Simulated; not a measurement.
## Molecular dynamics of Mg$_{7}$O$_{8}$

input.yaml

```yaml
crystal:
  lattice:
    - [0.0, 4.343, 4.343]
    - [4.343, 0.0, 4.343]
    - [4.343, 4.343, 0.0]
  atoms:
    - { symbol: Mg, position: [0.0, 0.0, 0.0] }
    - { symbol: O, position: [0.25, 0.25, 0.25] }
    - { symbol: Mg, position: [0.0, 0.0, 0.5] }
    - { symbol: O, position: [0.25, 0.25, 0.75] }
    - { symbol: O, position: [0.25, 0.75, 0.25] }
    - { symbol: Mg, position: [0.0, 0.5, 0.5] }
    - { symbol: O, position: [0.25, 0.75, 0.75] }
    - { symbol: Mg, position: [0.5, 0.0, 0.0] }
    - { symbol: O, position: [0.75, 0.25, 0.25] }
    - { symbol: Mg, position: [0.5, 0.0, 0.5] }
    - { symbol: O, position: [0.75, 0.25, 0.75] }
    - { symbol: Mg, position: [0.5, 0.5, 0.0] }
    - { symbol: O, position: [0.75, 0.75, 0.25] }
    - { symbol: Mg, position: [0.5, 0.5, 0.5] }
    - { symbol: O, position: [0.75, 0.75, 0.75] }
basis:
  ecutwfc: 420.0
kpoints:
  mp_grid: { grid: [2, 2, 2] }
hamiltonian:
  xc: pbe
scf:
  occupations: { method: fermi_dirac, width: 0.05 }
  lower_state_search: "off"
md:
  timestep: 1
  n_steps: 110
  ensemble: nvt_nose_hoover
  temperature: 1200.0
  initial_velocities: maxwell_boltzmann
  seed: 100860
  nose_hoover: { tau: 100.0, chain_length: 3 }
```

Command:

```bash
$ dft run input.yaml --threads 1 --pin off --max-ram 3072MiB --backend cpu --events-out ev --progress --plain --runs-dir out
```

It starts from an unrelaxed structure (largest force component 1.22 eV/Å).

Output, in part (one step line in 2):

```
md step     0: t =     0.00 fs  T =  1200.0 K  F+E_penalty+E_count = -18020.38198797 eV  E_kin = 2.171568 eV  conserved = -18018.21041999 eV  (9 SCF iters)
md step     2: t =     2.00 fs  T =  1154.0 K  F+E_penalty+E_count = -18020.29862385 eV  E_kin = 2.088339 eV  conserved = -18018.21029402 eV  (10 SCF iters)
md step     4: t =     4.00 fs  T =  1086.5 K  F+E_penalty+E_count = -18020.17619873 eV  E_kin = 1.966125 eV  conserved = -18018.21015591 eV  (10 SCF iters)
md step     6: t =     6.00 fs  T =  1002.5 K  F+E_penalty+E_count = -18020.02381916 eV  E_kin = 1.814110 eV  conserved = -18018.21000393 eV  (4 SCF iters)
md step     8: t =     8.00 fs  T =   907.7 K  F+E_penalty+E_count = -18019.85174044 eV  E_kin = 1.642622 eV  conserved = -18018.20983480 eV  (3 SCF iters)
md step    10: t =    10.00 fs  T =   808.5 K  F+E_penalty+E_count = -18019.67140119 eV  E_kin = 1.463153 eV  conserved = -18018.20964701 eV  (10 SCF iters)
md step    12: t =    12.00 fs  T =   711.9 K  F+E_penalty+E_count = -18019.49530267 eV  E_kin = 1.288214 eV  conserved = -18018.20944950 eV  (4 SCF iters)
md step    14: t =    14.00 fs  T =   624.9 K  F+E_penalty+E_count = -18019.33642689 eV  E_kin = 1.130766 eV  conserved = -18018.20926059 eV  (3 SCF iters)
md step    16: t =    16.00 fs  T =   554.2 K  F+E_penalty+E_count = -18019.20687968 eV  E_kin = 1.002866 eV  conserved = -18018.20911664 eV  (3 SCF iters)
md step    18: t =    18.00 fs  T =   504.8 K  F+E_penalty+E_count = -18019.11569946 eV  E_kin = 0.913506 eV  conserved = -18018.20906013 eV  (3 SCF iters)
md step    20: t =    20.00 fs  T =   478.7 K  F+E_penalty+E_count = -18019.06641523 eV  E_kin = 0.866220 eV  conserved = -18018.20911819 eV  (11 SCF iters)
md step    22: t =    22.00 fs  T =   473.9 K  F+E_penalty+E_count = -18019.05554551 eV  E_kin = 0.857602 eV  conserved = -18018.20928206 eV  (4 SCF iters)
md step    24: t =    24.00 fs  T =   485.1 K  F+E_penalty+E_count = -18019.07308238 eV  E_kin = 0.877773 eV  conserved = -18018.20951188 eV  (4 SCF iters)
md step    26: t =    26.00 fs  T =   504.5 K  F+E_penalty+E_count = -18019.10502668 eV  E_kin = 0.912883 eV  conserved = -18018.20974672 eV  (4 SCF iters)
md step    28: t =    28.00 fs  T =   524.2 K  F+E_penalty+E_count = -18019.13697662 eV  E_kin = 0.948635 eV  conserved = -18018.20993279 eV  (4 SCF iters)
md step    30: t =    30.00 fs  T =   538.0 K  F+E_penalty+E_count = -18019.15741425 eV  E_kin = 0.973542 eV  conserved = -18018.21003903 eV  (10 SCF iters)
md step    32: t =    32.00 fs  T =   542.1 K  F+E_penalty+E_count = -18019.15975650 eV  E_kin = 0.980977 eV  conserved = -18018.21005723 eV  (3 SCF iters)
md step    34: t =    34.00 fs  T =   535.9 K  F+E_penalty+E_count = -18019.14295782 eV  E_kin = 0.969795 eV  conserved = -18018.20999780 eV  (3 SCF iters)
md step    36: t =    36.00 fs  T =   521.6 K  F+E_penalty+E_count = -18019.11102181 eV  E_kin = 0.943884 eV  conserved = -18018.20987770 eV  (3 SCF iters)
md step    38: t =    38.00 fs  T =   503.5 K  F+E_penalty+E_count = -18019.07203865 eV  E_kin = 0.911240 eV  conserved = -18018.20971023 eV  (3 SCF iters)
md step    40: t =    40.00 fs  T =   488.0 K  F+E_penalty+E_count = -18019.03730177 eV  E_kin = 0.883126 eV  conserved = -18018.20950283 eV  (10 SCF iters)
md step    42: t =    42.00 fs  T =   482.6 K  F+E_penalty+E_count = -18019.02061894 eV  E_kin = 0.873403 eV  conserved = -18018.20926837 eV  (3 SCF iters)
md step    44: t =    44.00 fs  T =   495.9 K  F+E_penalty+E_count = -18019.03717748 eV  E_kin = 0.897413 eV  conserved = -18018.20904851 eV  (4 SCF iters)
md step    46: t =    46.00 fs  T =   535.6 K  F+E_penalty+E_count = -18019.10075778 eV  E_kin = 0.969212 eV  conserved = -18018.20892337 eV  (3 SCF iters)
md step    48: t =    48.00 fs  T =   606.0 K  F+E_penalty+E_count = -18019.21873890 eV  E_kin = 1.096587 eV  conserved = -18018.20898692 eV  (3 SCF iters)
md step    50: t =    50.00 fs  T =   704.8 K  F+E_penalty+E_count = -18019.38657830 eV  E_kin = 1.275515 eV  conserved = -18018.20928119 eV  (10 SCF iters)
md step    52: t =    52.00 fs  T =   822.1 K  F+E_penalty+E_count = -18019.58551098 eV  E_kin = 1.487772 eV  conserved = -18018.20973904 eV  (4 SCF iters)
md step    54: t =    54.00 fs  T =   941.8 K  F+E_penalty+E_count = -18019.78620377 eV  E_kin = 1.704371 eV  conserved = -18018.21022401 eV  (4 SCF iters)
md step    56: t =    56.00 fs  T =  1046.5 K  F+E_penalty+E_count = -18019.95707378 eV  E_kin = 1.893721 eV  conserved = -18018.21059110 eV  (3 SCF iters)
md step    58: t =    58.00 fs  T =  1121.8 K  F+E_penalty+E_count = -18020.07284740 eV  E_kin = 2.030122 eV  conserved = -18018.21076402 eV  (3 SCF iters)
md step    60: t =    60.00 fs  T =  1159.9 K  F+E_penalty+E_count = -18020.11960279 eV  E_kin = 2.098924 eV  conserved = -18018.21074056 eV  (11 SCF iters)
md step    62: t =    62.00 fs  T =  1159.0 K  F+E_penalty+E_count = -18020.09550256 eV  E_kin = 2.097444 eV  conserved = -18018.21056217 eV  (4 SCF iters)
md step    64: t =    64.00 fs  T =  1123.4 K  F+E_penalty+E_count = -18020.00861200 eV  E_kin = 2.032951 eV  conserved = -18018.21029154 eV  (4 SCF iters)
md step    66: t =    66.00 fs  T =  1060.7 K  F+E_penalty+E_count = -18019.87358779 eV  E_kin = 1.919478 eV  conserved = -18018.20997633 eV  (3 SCF iters)
md step    68: t =    68.00 fs  T =   980.6 K  F+E_penalty+E_count = -18019.70842499 eV  E_kin = 1.774596 eV  conserved = -18018.20965948 eV  (3 SCF iters)
md step    70: t =    70.00 fs  T =   893.4 K  F+E_penalty+E_count = -18019.53180599 eV  E_kin = 1.616768 eV  conserved = -18018.20937197 eV  (11 SCF iters)
md step    72: t =    72.00 fs  T =   808.7 K  F+E_penalty+E_count = -18019.36119684 eV  E_kin = 1.463441 eV  conserved = -18018.20912923 eV  (4 SCF iters)
md step    74: t =    74.00 fs  T =   734.8 K  F+E_penalty+E_count = -18019.21160088 eV  E_kin = 1.329758 eV  conserved = -18018.20894000 eV  (3 SCF iters)
md step    76: t =    76.00 fs  T =   678.4 K  F+E_penalty+E_count = -18019.09473905 eV  E_kin = 1.227717 eV  conserved = -18018.20881339 eV  (3 SCF iters)
md step    78: t =    78.00 fs  T =   644.0 K  F+E_penalty+E_count = -18019.01839355 eV  E_kin = 1.165484 eV  conserved = -18018.20875906 eV  (3 SCF iters)
md step    80: t =    80.00 fs  T =   633.7 K  F+E_penalty+E_count = -18018.98576918 eV  E_kin = 1.146723 eV  conserved = -18018.20878771 eV  (11 SCF iters)
md step    82: t =    82.00 fs  T =   646.5 K  F+E_penalty+E_count = -18018.99494570 eV  E_kin = 1.170009 eV  conserved = -18018.20890049 eV  (3 SCF iters)
md step    84: t =    84.00 fs  T =   678.9 K  F+E_penalty+E_count = -18019.03869938 eV  E_kin = 1.228584 eV  conserved = -18018.20908881 eV  (2 SCF iters)
md step    86: t =    86.00 fs  T =   724.4 K  F+E_penalty+E_count = -18019.10503869 eV  E_kin = 1.310826 eV  conserved = -18018.20933082 eV  (4 SCF iters)
md step    88: t =    88.00 fs  T =   774.5 K  F+E_penalty+E_count = -18019.17867794 eV  E_kin = 1.401655 eV  conserved = -18018.20958754 eV  (4 SCF iters)
md step    90: t =    90.00 fs  T =   820.5 K  F+E_penalty+E_count = -18019.24343041 eV  E_kin = 1.484884 eV  conserved = -18018.20981006 eV  (11 SCF iters)
md step    92: t =    92.00 fs  T =   854.4 K  F+E_penalty+E_count = -18019.28517684 eV  E_kin = 1.546181 eV  conserved = -18018.20995227 eV  (3 SCF iters)
md step    94: t =    94.00 fs  T =   870.9 K  F+E_penalty+E_count = -18019.29469705 eV  E_kin = 1.575936 eV  conserved = -18018.20998722 eV  (3 SCF iters)
md step    96: t =    96.00 fs  T =   868.2 K  F+E_penalty+E_count = -18019.26938499 eV  E_kin = 1.571054 eV  conserved = -18018.20991824 eV  (3 SCF iters)
md step    98: t =    98.00 fs  T =   848.2 K  F+E_penalty+E_count = -18019.21305224 eV  E_kin = 1.534852 eV  conserved = -18018.20977990 eV  (3 SCF iters)
md step   100: t =   100.00 fs  T =   815.2 K  F+E_penalty+E_count = -18019.13392385 eV  E_kin = 1.475149 eV  conserved = -18018.20961666 eV  (11 SCF iters)
md step   102: t =   102.00 fs  T =   774.7 K  F+E_penalty+E_count = -18019.04214874 eV  E_kin = 1.401846 eV  conserved = -18018.20944812 eV  (4 SCF iters)
md step   104: t =   104.00 fs  T =   732.5 K  F+E_penalty+E_count = -18018.94845960 eV  E_kin = 1.325596 eV  conserved = -18018.20926714 eV  (4 SCF iters)
md step   106: t =   106.00 fs  T =   695.2 K  F+E_penalty+E_count = -18018.86438559 eV  E_kin = 1.257994 eV  conserved = -18018.20906097 eV  (3 SCF iters)
md step   108: t =   108.00 fs  T =   669.7 K  F+E_penalty+E_count = -18018.80270621 eV  E_kin = 1.212005 eV  conserved = -18018.20884679 eV  (4 SCF iters)
md step   110: t =   110.00 fs  T =   663.6 K  F+E_penalty+E_count = -18018.77643910 eV  E_kin = 1.200958 eV  conserved = -18018.20866957 eV  (12 SCF iters)
```

The run went to its last step. The conserved energy stayed within 0.12 meV per atom of its start (net change 0.12 meV per atom), so the integration is sound. The mean temperature of the second half is 30 % below the set value. A run of 0.11 ps of so small a system gives no equilibrium averages. Limits of this set-up: coarse k mesh.

Mean squared displacements from the first frame to the last, about the centre of mass: Mg 0.03 Å², O 0.07 Å².

Last frame:

```xyz
15
Lattice="0.0000 4.3430 4.3430 4.3430 0.0000 4.3430 4.3430 4.3430 0.0000" Properties=species:S:1:pos:R:3
Mg -0.173 -0.122 0.063
O 2.362 2.273 2.049
Mg 2.147 2.160 -0.013
O 4.077 4.311 2.105
O 4.357 2.281 4.412
Mg 4.325 2.330 2.065
O 6.526 4.321 4.742
Mg 0.108 2.097 2.112
O 2.197 4.500 4.129
Mg 1.957 4.317 2.271
O 4.398 6.599 4.208
Mg 2.391 2.079 4.246
O 4.372 4.352 6.706
Mg 4.352 4.430 4.351
O 6.597 6.231 6.554
```

Run time: 6.1 min on 1 thread of Arm Neoverse V2 (shared host), peak memory 0.57 GiB.
